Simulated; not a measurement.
## GaIr: do energies and stresses tell the same story?

Method: DFT PBE, scalar-relativistic, plane waves, PAW.

Settings: cutoff 420 eV, Γ-centred mesh 14×14×14 on the computed 2-atom cell, Gaussian smearing of 0.10 eV; no spin polarisation.

Relaxed cell: Pm-3m, a = 3.056 Å, b = 3.056 Å, c = 3.056 Å, α = 90.00°, β = 90.00°, γ = 90.00°, 2 atoms in the primitive cell. Whether it is the stable form of this composition wasn't checked.

Energies at zero smearing and pressures from the stress tensor, at volumes with shape and atoms relaxed:
```json
{"V (Å³/atom)": "12.563", "E − E(first) (meV/atom)": "0.00", "P (GPa)": "38.20"}
{"V (Å³/atom)": "12.991", "E − E(first) (meV/atom)": "-85.28", "P (GPa)": "25.97"}
{"V (Å³/atom)": "13.419", "E − E(first) (meV/atom)": "-140.59", "P (GPa)": "15.72"}
{"V (Å³/atom)": "13.848", "E − E(first) (meV/atom)": "-170.77", "P (GPa)": "7.16"}
{"V (Å³/atom)": "14.276", "E − E(first) (meV/atom)": "-179.96", "P (GPa)": "0.00"}
{"V (Å³/atom)": "14.704", "E − E(first) (meV/atom)": "-171.69", "P (GPa)": "-5.96"}
{"V (Å³/atom)": "15.133", "E − E(first) (meV/atom)": "-148.89", "P (GPa)": "-10.91"}
{"V (Å³/atom)": "15.704", "E − E(first) (meV/atom)": "-100.04", "P (GPa)": "-16.24"}
```

Check P = −dE/dV between neighbouring volumes, and get the bulk modulus from the pressures alone.

With 1 eV/Å³ = 160.2 GPa:
```csv
middle V (Å³/atom),−ΔE/ΔV (GPa),mean P (GPa)
12.777,31.904,32.083
13.205,20.690,20.846
13.634,11.291,11.440
14.062,3.440,3.578
14.490,-3.095,-2.978
14.918,-8.530,-8.435
15.418,-13.707,-13.576
```

The two differ by 0.18 GPa at most. The mean of two end pressures misses the average over a step by about ΔV² P″/12, up to 0.18 GPa here; with that taken off 0.03 GPa remains. The stress is the derivative of the free energy, not of the energy at zero smearing, and with free energies 0.01 GPa remains. Around V = 14.276 Å³/atom, the two neighbours give B = −V ΔP/ΔV = 14.276 × 13.11 / 0.857 = 218.5 GPa, against B0 = 217.1 GPa from the Birch–Murnaghan fit of the energies.

Spin–orbit coupling is left out, which can shift energies with elements as heavy as these.

Wall times with 2 atoms in the input, where recorded: PBE cell relaxation, 1.9 s on 4 threads of AMD EPYC 9R45 (Zen 5); PBE single point (7 runs), 4.1 to 32 s each on one thread (processor not recorded). Each time covers all that its run computed. Some hosts were shared, so the times are rough. The program was a development build.
